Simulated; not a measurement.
# ZrO₂: frozen normal mode

Theory: DFT r2SCAN, scalar-relativistic, plane waves, PAW. The runs took a 500 eV cutoff, a Γ-centred 6×6×6 mesh and Gaussian smearing (0.05 eV). No spin polarisation. Energies are free energies at this smearing, counted from the undisturbed cell; pressure is positive in compression.

Zero of the scan (relaxed at this level; this form isn't the usual structure):

```
CELL_PARAMETERS angstrom
3.60145 0.00000 0.00000
0.00000 3.60145 0.00000
0.00000 0.00000 5.22811
ATOMIC_POSITIONS crystal
Zr 0.00000 0.00000 0.00000
Zr 0.50000 0.50000 0.50000
O 0.00000 0.50000 0.19678
O 0.00000 0.50000 0.69678
O 0.50000 0.00000 0.30322
O 0.50000 0.00000 0.80322
```

A zone-centre mode of this cell is frozen in: each atom moves by x times its row below, so x is the largest displacement.
```
atom ux uy uz
 Zr1  0.000  0.000   0.200
 Zr2  0.000  0.000  -0.200
  O3  0.000  0.000  -1.000
  O4  0.000  0.000   1.000
  O5  0.000  0.000   1.000
  O6  0.000  0.000  -1.000
```

x (Å), ΔE (meV/cell) and a bar:
```
  -0.3000     4448.6 ##############################
  -0.1500     1067.1 #######
   0.0000        0.0
   0.0375       65.9
   0.0750      264.3 ##
   0.1125      597.0 ####
   0.1875     1679.6 ###########
   0.2250     2441.0 ################
   0.2625     3360.3 #######################
```

By symmetry 0.3000 repeats -0.3000, -0.2250 repeats 0.2250, 0.1500 repeats -0.1500, -0.0750 repeats 0.0750 in energy, with the opposite slope along the path.

Cost: 9 of the runs behind this (r2SCAN single point; inputs of 6 atoms) took 10 to 30 s of wall time each (median 10 s), on 1 to 2 threads of Arm Neoverse V1 or Intel Xeon at 2.5 GHz (Skylake/Cascade Lake). Launch command of the longest: `dft run input.yaml --threads 1 --pin off --max-ram 2560MiB --backend cpu --events-out ev --progress --plain --runs-dir out`. The hosts were shared, so the times are rough. The program was a development build.
